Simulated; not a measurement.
**K4BeP2 (database structure): how the settings move a relaxation**

Question: which choices in the input matter for K4BeP2 (database structure)?

Computed with an electronic-structure code (reference: DFT r2SCAN, plane waves, PAW, scalar-relativistic, no spin polarisation, unless a step's input says otherwise).

### Step 1. The structure to begin with

It takes space group R-3m (No. 166, trigonal). Conventional cell: a = 5.544 Å, b = 5.544 Å, c = 24.934 Å, α = 90.00°, β = 90.00°, γ = 120.00°. Around P (site symmetry 3m) lie 1 Be at 1.97 Å. K (site symmetry 3m) has 3 P at 3.32 Å and 3 Be at 3.38 Å and 6 K at 3.79 to 3.86 Å as nearest neighbours. Around K (site symmetry 3m) lie 4 P at 3.24 to 3.40 Å. Around Be (site symmetry -3m) lie 2 P at 1.97 Å.

Coordinates:

```cif
data_structure
_symmetry_space_group_name_H-M 'R-3m:H'
_symmetry_Int_Tables_number 166
_cell_length_a 5.5439
_cell_length_b 5.5439
_cell_length_c 24.9338
_cell_angle_alpha 90.000
_cell_angle_beta 90.000
_cell_angle_gamma 120.000
_cell_volume 663.68
loop_
_atom_site_label
_atom_site_type_symbol
_atom_site_symmetry_multiplicity
_atom_site_Wyckoff_symbol
_atom_site_fract_x
_atom_site_fract_y
_atom_site_fract_z
_atom_site_occupancy
P1 P 6 c 0.00000 0.00000 0.07885 1
K1 K 6 c 0.33333 0.66667 0.04329 1
K2 K 6 c 0.00000 0.00000 0.20862 1
Be1 Be 3 a 0.00000 0.00000 0.00000 1
```

### Step 2. Reference

Input file input.yaml:

```yaml
crystal:
  lattice:
    - [5.543941, 0.0, 0.0]
    - [-2.771971, 4.801194, 0.0]
    - [0.0, -3.200793, 8.311278]
  atoms:
    - { symbol: P, position: [0.07885, 0.1577, 0.23655] }
    - { symbol: P, position: [0.92115, 0.8423, 0.76345] }
    - { symbol: K, position: [0.37662, 0.75324, 0.12986] }
    - { symbol: K, position: [0.62338, 0.24676, 0.87014] }
    - { symbol: K, position: [0.20862, 0.41724, 0.62586] }
    - { symbol: K, position: [0.79138, 0.58276, 0.37414] }
    - { symbol: Be, position: [0.0, 0.0, 0.0] }
  symmetry: { tolerance: 0.0003 }
kpoints:
  mp_grid: { grid: [4, 4, 4], shift: [0, 0, 0] }
magnetization:
  spin_polarized: false
scf:
  occupations: { method: fermi_dirac, width: 0.0123 }
hamiltonian:
  pseudopotentials: { kind: paw }
  xc: r2scan
basis:
  ecutwfc: 500
output:
  forces: true
  stress: true
  eigenvalues: true
relax:
  max_steps: 40
  cell: {}
```

On the command line:

```console
$ dft run input.yaml --threads 1 --pin off --max-ram 2560MiB --backend cpu --events-out ev --progress --plain --runs-dir out
```

### Step 3. Variant: n_extra_bands 8, ecutrho_ratio 4, xc_grid 2

Changes to input.yaml since step 2:

```diff
@@ -20,2 +20,3 @@
   occupations: { method: fermi_dirac, width: 0.0123 }
+  n_extra_bands: 8
 hamiltonian:
@@ -25,2 +26,4 @@
   ecutwfc: 500
+  ecutrho_ratio: 4
+  xc_grid: 2
 output:
```

### Step 4. Changing settings: scf.algorithm direct_min

Changes to input.yaml since step 2:

```diff
@@ -20,2 +20,3 @@
   occupations: { method: fermi_dirac, width: 0.0123 }
+  algorithm: direct_min
 hamiltonian:
```

### Step 5. Changed: dispersion d4

Changes to input.yaml since step 2:

```diff
@@ -23,2 +23,3 @@
   xc: r2scan
+  dispersion: d4
 basis:
```

### Step 6. Changing settings: symmetry.detect false, tolerance left out

Changes to input.yaml since step 2:

```diff
@@ -13,3 +13,3 @@
     - { symbol: Be, position: [0.0, 0.0, 0.0] }
-  symmetry: { tolerance: 0.0003 }
+  symmetry: { detect: false }
 kpoints:
```

What does the calculation give? Wanted: for each run, ending; energy change; pressure; gap; force.

The runs gave:

| run | ending | energy change | pressure (GPa) | gap (eV) | force (eV/Å) | cycles | time |
| --- | --- | --- | --- | --- | --- | --- | --- |
| reference | converged | 0 | 0.0 | 1.55 | 0.00 | 23 | 65 s |
| 1: n_extra_bands 8, ecutrho_ratio 4, xc_grid 2 | converged | 0.0 meV/atom | 0.0 | 1.55 | 0.00 | 25 | 47 s |
| 2: scf.algorithm direct_min | converged | 0.0 meV/atom | 0.0 | 1.55 | 0.00 | 23 | 2.7 min |
| 3: dispersion d4 | converged | -33.7 meV/atom (offset of the dispersion model) | 0.0 | 1.58 | 0.00 | 23 | 65 s |
| 4: symmetry.detect false, tolerance left out | converged | 0.0 meV/atom | 0.0 | 1.55 | 0.01 | 23 | 3.3 min |

What this shows: Of the converged runs whose energies compare with the reference's, none moves it noticeably. The gap spans 1.55 to 1.58 eV over the reference and the converged variants. Of the variants the dearest is «symmetry.detect false, tolerance left out» (3.3 min), the cheapest «n_extra_bands 8, ecutrho_ratio 4, xc_grid 2» (47 s), on a shared host.

These are semilocal Kohn-Sham gaps, which aren't the measured quantity. Such gaps usually fall short of the measured ones.

Cost: 5 timed runs behind this (inputs of 7 atoms) needed 47 s to 3.3 min of wall time each (median 65 s), on one thread (processor not recorded). The program was a development build.
